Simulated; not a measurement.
# Trial inputs on NiHg

All trials start from this input:

```yaml
crystal:
  lattice:
    - [2.985, 0.0, 0.0]
    - [0.0, 2.985, 0.0]
    - [0.0, 0.0, 3.14]
  atoms:
    - { symbol: Ni, position: [0.5, 0.5, 0.5] }
    - { symbol: Hg, position: [0.0, 0.0, 0.0] }
basis:
  ecutwfc: 420
kpoints:
  mp_grid: { grid: [6, 6, 6] }
hamiltonian:
  xc: pbe
scf:
  occupations: { method: gaussian, width: 0.1 }
output:
  forces: true
  stress: true
  eigenvalues: true
```

Command:

```bash
dft run input.yaml --threads 1 --pin off --max-ram 1331MiB --backend cpu --events-out ev --progress --plain --runs-dir out
```

The run converges in 6 SCF iterations on 40 irreducible k-points: pressure 18.11 GPa, no gap.

These settings were drawn at random to show what each does; none of the numbers is a converged property of the crystal. Each trial's input is given as a difference from the reference's; energies are extrapolated to zero smearing where there is one, and pressure is positive in compression.

Trial 1 (one atom moved):

```diff
 crystal:
   atoms:
-    - { symbol: Hg, position: [0.0, 0.0, 0.0] }
+    - { symbol: Hg, position: [0.0, 0.0167504188, 0.0] }
-basis:
-  ecutwfc: 420
+basis: {}
 kpoints:
-  mp_grid: { grid: [6, 6, 6] }
+  mp_grid: { grid: [2, 2, 1], shift: [0.25, 0.25, 0.25] }
 scf:
+  convergence: { dr2_threshold: "1e-10 eV" }
```

The run converges in 8 SCF iterations on 4 irreducible k-points: energy 3.28 meV per atom below the reference, pressure 18.46 GPa, largest force 0.339 eV/Å, gap on the sampled k-points 0.88 eV (the reference is a metal, so it comes from the sampling or the changed settings). It warns that the mesh lowers the symmetry.

Trial 2:

```diff
 basis:
-  ecutwfc: 420
+  ecutwfc: "47 Ry"
 kpoints:
-  mp_grid: { grid: [6, 6, 6] }
+  mp_grid: { grid: [2, 2, 2] }
+  band_path: { path: [VBM, CBM], npoints: 5 }
 hamiltonian:
-  xc: pbe
+  xc: rpbe
+  dispersion: d3bjatm
 scf:
-  occupations: { method: gaussian, width: 0.1 }
+  occupations: { method: methfessel_paxton, width: "0.02 Ry" }
+  eigensolver: { kind: davidson, full_accuracy: true }
+  max_iter: 30
+  convergence: { dr2_threshold: "1e-8 eV" }
```

The run converges in 13 SCF iterations on 6 irreducible k-points: pressure -3.96 GPa, no gap. It warns that the SCF threshold is loose for the stress.

Trial 3:

```diff
 scf:
-  occupations: { method: gaussian, width: 0.1 }
+  occupations: { method: fermi_dirac, width: 0.0054 }
+  mixing: { beta: 0.48 }
+  initial_density: { chi_scale: 0, normalization: atom }
+  max_iter: 97
```

The run converges in 10 SCF iterations on 40 irreducible k-points: energy 0.37 meV per atom above the reference, pressure 18.06 GPa, no gap.

Trial 4:

```diff
 basis:
+  xc_grid: 3
 kpoints:
+  band_path: { path: [VBM, CBM], npoints: 5 }
```

The run converges in 6 SCF iterations on 40 irreducible k-points: the reference's energy to 0.01 meV per atom, pressure 18.11 GPa, no gap.

Trial 5:

```diff
 basis:
-  ecutwfc: 420
+  ecutwfc: "42 Ry"
 kpoints:
-  mp_grid: { grid: [6, 6, 6] }
+  mp_grid: { grid: [2, 2, 2], shift: [0, 0, 0.5] }
 hamiltonian:
-  xc: pbe
+  xc: revpbe
 scf:
-  occupations: { method: gaussian, width: 0.1 }
+  occupations: { method: gaussian, width: 0.0095 }
+  mixing: { algorithm: msr1 }
+  initial_density: { chi_scale: 0, normalization: atom }
+  max_iter: 53
 output:
+  optics: { e_range: [0, 10], sigma: 0.2 }
```

The run converges in 12 SCF iterations on 3 irreducible k-points: pressure 26.24 GPa, no gap. It warns that optics were asked on partly filled bands.

Trial 6:

```diff
 basis:
+  ecutrho_ratio: 3
 kpoints:
+  band_path: { path: [[0, 0, 0], [0.5, 0, 0], [0.5, 0.5, 0.5]], npoints: 4 }
 scf:
-  occupations: { method: gaussian, width: 0.1 }
+  occupations: { method: fermi_dirac, width: "300 K" }
```

The run converges in 6 SCF iterations on 40 irreducible k-points: energy 0.15 meV per atom above the reference, pressure 18.09 GPa, no gap. It warns that the density cutoff lies under the recommended one.

Trial 7:

```diff
 basis:
-  ecutwfc: 420
+  ecutwfc: 320
 kpoints:
-  mp_grid: { grid: [6, 6, 6] }
+  mp_grid: { grid: [2, 2, 2] }
 hamiltonian:
-  xc: pbe
+  xc: blyp
+  dispersion: d3bj
 scf:
+  lower_state_search: standard
+  n_extra_bands: 20
```

The run converges in 10 SCF iterations on 6 irreducible k-points: pressure 23.24 GPa, no gap. It warns that the cutoff lies under the recommended one, 420 eV for these potentials.

Trial 8 (atoms moved):

```diff
 crystal:
   atoms:
-    - { symbol: Ni, position: [0.5, 0.5, 0.5] }
-    - { symbol: Hg, position: [0.0, 0.0, 0.0] }
+    - { symbol: Ni, position: [0.4876906458, 0.4781881572, 0.5393584449] }
+    - { symbol: Hg, position: [0.0686094709, 0.0286744757, -0.0547517183] }
 kpoints:
-  mp_grid: { grid: [6, 6, 6] }
+  mp_grid: { grid: [4, 4, 4] }
 scf:
+  max_iter: 30
+  convergence: { dr2_threshold: "1e-5 eV" }
```

The run converges in 6 SCF iterations on 36 irreducible k-points: energy 369 meV per atom above the reference, pressure 33.06 GPa, largest force 4.732 eV/Å, no gap. It warns that the SCF threshold is loose for the forces; that the SCF threshold is loose for the stress.

Trial 9:

```diff
 kpoints:
-  mp_grid: { grid: [6, 6, 6] }
+  mp_grid: { grid: [2, 2, 2], shift: [0, 0, 0.5] }
 scf:
+  max_iter: 300
```

The run converges in 6 SCF iterations on 3 irreducible k-points: energy 174 meV per atom above the reference, pressure 23.05 GPa, no gap.

Trial 10:

```diff
 kpoints:
-  mp_grid: { grid: [6, 6, 6] }
+  mp_grid: { grid: [2, 5, 6] }
```

The run converges in 7 SCF iterations on 24 irreducible k-points: energy 153 meV per atom above the reference, pressure 20.73 GPa, no gap. It warns that the mesh lowers the symmetry.

Wall-clock times with 2 atoms in the input: BLYP+D3(BJ) single point, 2 s; PBE single point (8 runs), 1.4 to 11 s each; revPBE single point, 23 s; RPBE+D3(BJ)+ATM single point, 30 s. They ran on one thread (processor not recorded). Each time covers all that its run computed. The program was a development build.
